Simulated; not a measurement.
The system is Co3Mo.

```
CELL_PARAMETERS angstrom
3.56267 0.00000 0.00000
0.00000 3.56267 0.00000
0.00000 0.00000 3.56267
ATOMIC_POSITIONS crystal
Mo 0.00000 0.00000 0.00000
Co 0.00000 0.50000 0.50000
Co 0.50000 0.00000 0.50000
Co 0.50000 0.50000 0.00000
```

The cell comes from a database or a generator and needn't be the stable form of this composition.

Base run:

- Program: an electronic-structure code
- Functional: PBEsol
- Potentials or basis: built-in PAW
- Cutoff: 420 eV (not typed: the program's choice for these potentials)
- k mesh: 6 × 6 × 6
- Occupations: fermi-dirac, width 0.05 eV
- Spin: collinear spin, ferromagnetic start
- Starting moments: [1.5, 3.0, 3.0, 3.0] μB
- Fixed moment: 10.5 μB

Its results: pressure 50.7 GPa; site moments Mo +1.94; Co +2.52 μB.

Task: The run is repeated on the same cell with these changes: fixed moment from 10.5 μB to 1.8 μB; moments at the start from [1.5, 3.0, 3.0, 3.0] to [0.26, 0.51, 0.51, 0.51]. What comes out?

Result: Pressure -2.4 GPa; site moments Mo +0.01; Co +0.62 μB.

Caveats: the total moment is fixed, so each spin has its own Fermi level; the PAW data sets come from PBE, with cores solved anew for the run's functional, which leaves a small shift of forces and pressure; the thresholds are loose for stress; the pressure on the cell as given is tens of GPa (some runs).

Two timed runs behind this (PBEsol single point; inputs of 4 atoms) took 2.9 s of wall time each, on 2 threads of Arm Neoverse V1. Launch command: `dft run input.yaml --threads 2 --pin off --max-ram 5632MiB --backend cpu --events-out ev --progress --plain --runs-dir out`. The hosts were shared, and the program was a development build.
